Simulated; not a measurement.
**AsS₂ — 75As nuclear quadrupole resonance**

Cell: a computed structure from the Materials Project (it need not be an observed phase), taken as it stands.

Space group P2_1 (No. 4); a = 7.3376, b = 10.2597, c = 8.0918 Å, β = 106.51°.

| site | Wyckoff | site symmetry | x | y | z |
| --- | --- | --- | --- | --- | --- |
| As1 | 2a | 1 | 0.5916 | 0.4692 | 0.0308 |
| As3 | 2a | 1 | 0.7392 | 0.4621 | 0.5627 |
| As5 | 2a | 1 | 0.8869 | 0.6788 | 0.3426 |
| As7 | 2a | 1 | 0.9585 | 0.1695 | 0.1242 |
| S9 | 2a | 1 | 0.6358 | 0.9641 | 0.8211 |
| S11 | 2a | 1 | 0.7308 | 0.1733 | 0.2745 |
| S13 | 2a | 1 | 0.7645 | 0.1420 | 0.8466 |
| S15 | 2a | 1 | 0.6010 | 0.9957 | 0.2489 |
| S17 | 2a | 1 | 0.9427 | 0.4630 | 0.3897 |
| S19 | 2a | 1 | 0.6826 | 0.6781 | 0.0687 |
| S21 | 2a | 1 | 0.9493 | 0.4614 | 0.8357 |
| S23 | 2a | 1 | 0.6887 | 0.6778 | 0.5191 |

One atom of each set is listed.

The numbers come from a DFT calculation (PBE, plane waves and PAW, scalar-relativistic, 420 eV cutoff, Γ-centred 5×4×5 k-points, Fermi–Dirac smearing 0.05 eV).

75As: I = 3/2, Q = 311.0 mb (year-2017 value). Static lattice, zero field.

Task: At which frequencies do the 75As NQR lines lie?

Result: For I = 3/2 there is one line, ν = (|C_Q|/2)(1 + η²/3)^½.

```json
{"site": "As1", "atoms": "2", "V_zz (10²¹ V/m²)": "-16.14", "C_Q (MHz)": "-121", "η": "0.29", "line frequencies (MHz)": "61.5"}
{"site": "As3", "atoms": "2", "V_zz (10²¹ V/m²)": "-16.33", "C_Q (MHz)": "-123", "η": "0.08", "line frequencies (MHz)": "61.5"}
{"site": "As5", "atoms": "2", "V_zz (10²¹ V/m²)": "-15.59", "C_Q (MHz)": "-117", "η": "0.08", "line frequencies (MHz)": "58.7"}
{"site": "As7", "atoms": "2", "V_zz (10²¹ V/m²)": "-16.08", "C_Q (MHz)": "-121", "η": "0.32", "line frequencies (MHz)": "61.5"}
```

At As5 V_zz stands upright on the plane through its three neighbours (within 9°).

The largest force is 0.4 eV/Å, so the atoms aren't at the calculated equilibrium and relaxing them would move these values.

Hardware: 2 threads of Arm Neoverse V1 (aarch64; 28 cores open to the job, memory cap 5.0 GiB, no GPU), a shared host with a load of 1.0 a core. Wall time 5.8 min, CPU time 12 min, peak memory 2.4 GiB.
